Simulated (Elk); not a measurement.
# SnAs: holes in the core

How much does it cost to lift a core electron of SnAs to the lowest free state? Whole and fractional holes are run in a cell of 2 atoms. Runs with the next element on that site test the Z+1 picture of a screened hole. The runs shown use Elk. Its runs: the reference run (Elk); hole of 1 electron in 3d5/2 of atom 1 (Sn) (Elk); hole of 0.5 electron in 3d5/2 of atom 1 (Sn) (Elk); hole of 1 electron in 3d3/2 of atom 1 (Sn) (Elk); atom 1 (Sn) replaced by Sb (Elk).

The COD entry's cell or inner coordinates are ideal or old and differ from later refinements, so a difference from it is no clean test against experiment.

Computed with Elk 11.2.3 with local patches (DFT LDA, with the methods named in each step, unless a step's input says otherwise).

## (1) The starting structure

It takes space group Fm-3m (No. 225, cubic). The conventional cell has a = 5.681 Å, b = 5.681 Å, c = 5.681 Å, α = 90.00°, β = 90.00°, γ = 90.00°. Around Sn (site symmetry m-3m) lie 6 As at 2.84 Å. As (site symmetry m-3m) is surrounded by 6 Sn at 2.84 Å.

Structure file:

```cif
data_structure
_symmetry_space_group_name_H-M 'Fm-3m'
_symmetry_Int_Tables_number 225
_cell_length_a 5.6810
_cell_length_b 5.6810
_cell_length_c 5.6810
_cell_angle_alpha 90.000
_cell_angle_beta 90.000
_cell_angle_gamma 90.000
_cell_volume 183.35
loop_
_atom_site_label
_atom_site_type_symbol
_atom_site_symmetry_multiplicity
_atom_site_Wyckoff_symbol
_atom_site_fract_x
_atom_site_fract_y
_atom_site_fract_z
_atom_site_occupancy
Sn1 Sn 4 a 0.00000 0.00000 0.00000 1
As1 As 4 b 0.50000 0.00000 0.00000 1
```

The file gives the conventional cell by its symmetry; the runs use the cell typed in the input.

Elk's input and logs are in atomic units (hartree, bohr).

Atoms are numbered in the order of the input: Sn1, As2.

## (2) Ground state, Elk

Input file elk.in:

```
tasks
  0
  10

xctype
  3

rgkmax
  7.0

gmaxvr
  12.0

lmaxapw
  8

lmaxo
  6

lmaxi
  3

nrmtscf
  1.5

nempty
  10

epspot
  1e-06

epsengy
  1e-05

maxscl
  120

lradstp
  4

swidth
  0.003

sppath
  './'

avec
  0.00000000000 5.36776705700 5.36776705700
  5.36776705700 0.00000000000 5.36776705700
  5.36776705700 5.36776705700 0.00000000000

atoms
  2
  'Sn.in'
  1
  0.000000000000 0.000000000000 0.000000000000   0.000 0.000 0.000
  'As.in'
  1
  0.500000000000 0.500000000000 0.500000000000   0.000 0.000 0.000

ngridk
  8 8 8

wplot
  150 100 1
  -0.45 0.75
```

Elk's species files are used as shipped, but for the radius rmt:

```
Sn.in: 0.282843E-06    2.6500    49.2770    600    : rminsp, rmt, rmaxsp, nrmt
As.in: 0.348155E-06    2.4400    44.7786    500    : rminsp, rmt, rmaxsp, nrmt
```

Run with:

```
OMP_NUM_THREADS=1 elk
```

Standard output:

```text
┌─────────────────────────────────┐
│ Elk code version 11.2.3 started │
└─────────────────────────────────┘

┌──────────────────┐
│ Current task : 0 │
└──────────────────┘

[...]

┌───────────────────┐
│ Current task : 10 │
└───────────────────┘

Info(writedos):
 Total density of states written to TDOS.OUT

 Partial density of states written to PDOS_Sss_Aaaaa.OUT
 for all species and atoms

 Spin-quantisation axis :    0.000000000       0.000000000       1.000000000

 Eigenvalues of a random matrix symmetrised with the site
 symmetries in the Yₗₘ basis written to ELMIREP.OUT for all
 species and atoms. Degenerate eigenvalues correspond to
 irreducible representations of each site symmetry group

 Interstitial density of states written to IDOS.OUT

 Fermi energy is at zero in plots

 DOS units are states/Hartree/unit cell

┌──────────────────┐
│ Elk code stopped │
└──────────────────┘
```

INFO.OUT:

```text
┌─────────────────────────┐
│ Elk code version 11.2.3 │
└─────────────────────────┘

All units are atomic (Hartree, Bohr, etc.)

┌─────────────────────────────────────────────────┐
│ Ground-state run starting from atomic densities │
└─────────────────────────────────────────────────┘

Lattice vectors :
   0.000000000       5.367767057       5.367767057
   5.367767057       0.000000000       5.367767057
   5.367767057       5.367767057       0.000000000

Reciprocal lattice vectors :
 -0.5852699307      0.5852699307      0.5852699307
  0.5852699307     -0.5852699307      0.5852699307
  0.5852699307      0.5852699307     -0.5852699307

Unit cell volume      :    309.3221197
Brillouin zone volume :   0.8019155361

Muffin-tin inner radius fraction :   0.1000000000E-01

Nuclei treated as point charges

Species : 1 (Sn)
 parameters loaded from : Sn.in
 name : tin
 nuclear charge    :   -50.00000000
 electronic charge :    50.00000000
 atomic mass :    216395.0922
 muffin-tin radius :    2.650000000
 number of radial points in muffin-tin :    897
 inner part over the whole radius :   0.9765254920E-02
 number on inner part of muffin-tin    :    645
 approximate nuclear radius :   0.8828114845E-04
 number of mesh points to nuclear radius :    336
 atomic positions (lattice), magnetic fields (Cartesian) :
  1 :   0.00000000  0.00000000  0.00000000    0.00000000  0.00000000  0.00000000

Species : 2 (As)
 parameters loaded from : As.in
 name : arsenic
 nuclear charge    :   -33.00000000
 electronic charge :    33.00000000
 atomic mass :    136573.7220
 muffin-tin radius :    2.440000000
 number of radial points in muffin-tin :    749
 inner part over the whole radius :   0.9382981839E-02
 number on inner part of muffin-tin    :    533
 approximate nuclear radius :   0.7712558785E-04
 number of mesh points to nuclear radius :    270
 atomic positions (lattice), magnetic fields (Cartesian) :
  1 :   0.50000000  0.50000000  0.50000000    0.00000000  0.00000000  0.00000000

Total number of atoms per unit cell :    2
Total muffin-tin volume :    138.8014654
 ratio of muffin-tin to unit cell volume :   0.4487279008

Spin treatment :
 spin-unpolarised

Number of Bravais lattice symmetries :   48
Number of crystal symmetries         :   48
Crystal has inversion symmetry
Real symmetric eigensolver will be used

k-point grid :      8     8     8
k-point offset :    0.000000000       0.000000000       0.000000000
k-point set is reduced with full crystal symmetry group
Total number of k-points :       29

Muffin-tin radius times maximum |G+k| :    7.000000000
 using average radius
Maximum |G+k| for APW functions       :    2.750491159
Maximum (1/2)|G+k|²                   :    3.782600808
Maximum |G| for potential and density :    12.00000000
Constant for pseudocharge density :    8
 order of it for each species :   15  15
 order of it for pair densities of each species (exact exchange by exxq0 0: 15) :   11   9
Radial integration step length :    4

G-vector grid sizes :     30    30    30
Number of G-vectors :     9185

Maximum angular momentum used for
 APW functions            :    8
 outer part of muffin-tin :    6
 inner part of muffin-tin :    3

Total nuclear charge    :   -83.00000000
Total core charge       :    48.00000000
Total valence charge    :    35.00000000
Total excess charge     :    0.000000000
Total electronic charge :    83.00000000

Effective Wigner radius, rₛ :   0.9617925867

Number of empty states         :     20
Total number of valence states :     38
Total number of core states    :     48

Third-order local-orbitals added for an l without core states : T
Total number of local-orbitals :     37

Exchange-correlation functional :      3     0     0
 Perdew-Wang/Ceperley-Alder, Phys. Rev. B 45, 13244 (1992)
 gradient requirement :    0
 local density approximation (LDA)

Smearing type :    3
 Fermi-Dirac
Smearing width :   0.3000000000E-02
Effective electronic temperature (K) :    947.3250744

Mixing type :    3
 Broyden mixing, J. Phys. A: Math. Gen. 17, L317 (1984)

Kohn-Sham potential initialised from atomic data

┌──────────────────────────────┐
│ Self-consistent loop started │
└──────────────────────────────┘

┌─────────────────┐
│ Loop number : 1 │
└─────────────────┘

Energies :
 Fermi                       :     0.12198638353894
 sum of occupied eigenvalues :     -5037.2351850583
 electron kinetic            :      8803.6840847365
 core electron kinetic       :      8384.4065382732
 Coulomb                     :     -16995.188012513
 Coulomb potential           :     -13515.913074357
 nuclear-nuclear             :     -933.87009384551
 electron-nuclear            :     -18626.729783103
 Hartree                     :      2565.4118644355
 Madelung                    :     -10237.231475335
 xc potential                :     -325.00619543776
 exchange                    :     -232.96183611657
 correlation                 :     -7.7660470899639
 electron entropic           :    -0.72475072797456E-03
 total energy                :     -8432.2325357341

Density of states at Fermi energy :    24.77132274
 (states/Hartree/unit cell)

Estimated indirect band gap :   0.6246303851E-02
 from k-point 22 to k-point 8
Estimated direct band gap   :   0.5425264210E-01
 at k-point 17

Charges :
 core                        :    48.00000000
 valence                     :    35.00000000
 interstitial                :    3.117412021
 muffin-tins (core leakage)
  species : 1 (Sn)
   atom 1                    :    48.13729824     (  0.5136607423E-04)
  species : 2 (As)
   atom 1                    :    31.74528973     (  0.1158780431E-03)
 total in muffin-tins        :    79.88258798
 total calculated charge     :    82.99970299
 total charge                :    83.00000000
 error                       :   0.2970082652E-03

┌─────────────────┐
│ Loop number : 2 │
└─────────────────┘

Energies :
 Fermi                       :     0.12300569007479
 sum of occupied eigenvalues :     -5037.1798268409
 electron kinetic            :      8803.4965954298
 core electron kinetic       :      8384.2926419779
 Coulomb                     :     -16995.220304792
 Coulomb potential           :     -13515.903181582
 nuclear-nuclear             :     -933.87009384551
 electron-nuclear            :     -18626.802773801
 Hartree                     :      2565.4525628542
 Madelung                    :     -10237.268714001
 xc potential                :     -324.77324068860
 exchange                    :     -232.96303000458
 correlation                 :     -7.7660635225546
 electron entropic           :    -0.72544458544656E-03
 total energy                :     -8432.4535283340

Density of states at Fermi energy :    24.80294173
 (states/Hartree/unit cell)

Estimated indirect band gap :   0.6214297992E-02
 from k-point 22 to k-point 8
Estimated direct band gap   :   0.5405404942E-01
 at k-point 17

Charges :
 core                        :    48.00000000
 valence                     :    35.00000000
 interstitial                :    3.117983938
 muffin-tins (core leakage)
  species : 1 (Sn)
   atom 1                    :    48.13988898     (  0.5132576343E-04)
  species : 2 (As)
   atom 1                    :    31.74212708     (  0.1158839259E-03)
 total in muffin-tins        :    79.88201606
 total calculated charge     :    82.99970315
 total charge                :    83.00000000
 error                       :   0.2968516540E-03

RMS change in Kohn-Sham potential (target) :   0.8057446989E-01 (  0.1000000000E-05)
Absolute change in total energy (target)   :   0.2209925999     (  0.1000000000E-04)

[... loops left out ...]

┌──────────────────┐
│ Loop number : 16 │
└──────────────────┘

Energies :
 Fermi                       :     0.24008582305822
 sum of occupied eigenvalues :     -5028.9531643256
 electron kinetic            :      8805.6933574424
 core electron kinetic       :      8384.9595560786
 Coulomb                     :     -16996.739965401
 Coulomb potential           :     -13515.445271998
 nuclear-nuclear             :     -933.87009384551
 electron-nuclear            :     -18630.244435669
 Hartree                     :      2567.3745641139
 Madelung                    :     -10239.017329402
 xc potential                :     -319.20124977032
 exchange                    :     -233.02489579244
 correlation                 :     -7.7670421373120
 electron entropic           :    -0.82203712607727E-03
 total energy                :     -8431.8393679250

Density of states at Fermi energy :    28.42439162
 (states/Hartree/unit cell)

Estimated indirect band gap :   0.1177411818E-01
 from k-point 9 to k-point 23
Estimated direct band gap   :   0.4528107416E-01
 at k-point 17

Charges :
 core                        :    48.00000000
 valence                     :    35.00000000
 interstitial                :    3.143353423
 muffin-tins (core leakage)
  species : 1 (Sn)
   atom 1                    :    48.26145337     (  0.4939739591E-04)
  species : 2 (As)
   atom 1                    :    31.59519321     (  0.1139114078E-03)
 total in muffin-tins        :    79.85664658
 total calculated charge     :    82.99971523
 total charge                :    83.00000000
 error                       :   0.2847678865E-03

RMS change in Kohn-Sham potential (target) :   0.1032163028E-07 (  0.1000000000E-05)
Absolute change in total energy (target)   :   0.1341726602E-05 (  0.1000000000E-04)

Convergence targets achieved

┌──────────────────┐
│ Loop number : 17 │
└──────────────────┘

Energies :
 Fermi                       :     0.24008582288276
 sum of occupied eigenvalues :     -5028.9531643770
 electron kinetic            :      8805.6933575272
 core electron kinetic       :      8384.9595561511
 Coulomb                     :     -16996.739965407
 Coulomb potential           :     -13515.445272023
 nuclear-nuclear             :     -933.87009384551
 electron-nuclear            :     -18630.244435675
 Hartree                     :      2567.3745641135
 Madelung                    :     -10239.017329395
 xc potential                :     -319.20124988105
 exchange                    :     -233.02489579269
 correlation                 :     -7.7670421373210
 electron entropic           :    -0.82203712390638E-03
 total energy                :     -8431.8393678467

Density of states at Fermi energy :    28.42439154
 (states/Hartree/unit cell)

Estimated indirect band gap :   0.1177411811E-01
 from k-point 9 to k-point 23
Estimated direct band gap   :   0.4528107435E-01
 at k-point 17

Charges :
 core                        :    48.00000000
 valence                     :    35.00000000
 interstitial                :    3.143353425
 muffin-tins (core leakage)
  species : 1 (Sn)
   atom 1                    :    48.26145337     (  0.4939739658E-04)
  species : 2 (As)
   atom 1                    :    31.59519321     (  0.1139114082E-03)
 total in muffin-tins        :    79.85664658
 total calculated charge     :    82.99971523
 total charge                :    83.00000000
 error                       :   0.2847678869E-03

┌──────────────────────────────┐
│ Self-consistent loop stopped │
└──────────────────────────────┘

Warning : core states of species 2 leak from the muffin-tin :   0.1139114082E-03

Wrote STATE.OUT
```

EVALCORE.OUT:

```text
Species :    1 (Sn), atom :    1
 n =  1, l =  0, k =  1 :   -1063.918233
 n =  2, l =  0, k =  1 :   -160.2615256
 n =  2, l =  1, k =  1 :   -149.7554781
 n =  2, l =  1, k =  2 :   -141.2912981
 n =  3, l =  0, k =  1 :   -30.58037438
 n =  3, l =  1, k =  1 :   -26.30595322
 n =  3, l =  1, k =  2 :   -24.76054151
 n =  3, l =  2, k =  2 :   -17.17653514
 n =  3, l =  2, k =  3 :   -16.85713592
 n =  4, l =  0, k =  1 :   -4.499651199

Species :    2 (As), atom :    1
 n =  1, l =  0, k =  1 :   -429.3477790
 n =  2, l =  0, k =  1 :   -54.08568925
 n =  2, l =  1, k =  1 :   -48.32621109
 n =  2, l =  1, k =  2 :   -46.98529453
 n =  3, l =  0, k =  1 :   -6.521948262
 n =  3, l =  1, k =  1 :   -4.586736516
 n =  3, l =  1, k =  2 :   -4.401724968
```

Wall time 41 s (1 thread of Intel Xeon Platinum 8175M at 2.50GHz (Skylake/Cascade Lake), shared host); peak memory 0.06 GiB.

In short: no gap.

States per cell, counted by energy window (eV from the Fermi level, on a grid of 0.22 eV):

| from | to | total | between spheres | As p | Sn p | Sn s |
| --- | --- | --- | --- | --- | --- | --- |
| -10 | -9 | 0.00 | 0.00 | 0.00 | 0.00 | 0.00 |
| -9 | -8 | 0.12 | 0.04 | 0.02 | 0.00 | 0.06 |
| -8 | -7 | 1.05 | 0.32 | 0.13 | 0.02 | 0.50 |
| -7 | -6 | 0.53 | 0.15 | 0.07 | 0.01 | 0.22 |
| -6 | -5 | 0.35 | 0.11 | 0.06 | 0.03 | 0.09 |
| -5 | -4 | 0.54 | 0.23 | 0.15 | 0.10 | 0.04 |
| -4 | -3 | 1.07 | 0.45 | 0.34 | 0.20 | 0.03 |
| -3 | -2 | 1.33 | 0.52 | 0.49 | 0.24 | 0.03 |
| -2 | -1 | 1.08 | 0.38 | 0.44 | 0.16 | 0.04 |
| -1 | 0 | 0.93 | 0.31 | 0.33 | 0.14 | 0.08 |
| 0 | 1 | 0.89 | 0.31 | 0.22 | 0.16 | 0.11 |
| 1 | 2 | 0.19 | 0.07 | 0.03 | 0.05 | 0.01 |
| 2 | 3 | 1.39 | 0.52 | 0.21 | 0.44 | 0.04 |
| 3 | 4 | 1.13 | 0.53 | 0.17 | 0.23 | 0.03 |
| 4 | 5 | 1.36 | 0.53 | 0.32 | 0.28 | 0.06 |

(Continued in part 2 of 3.)
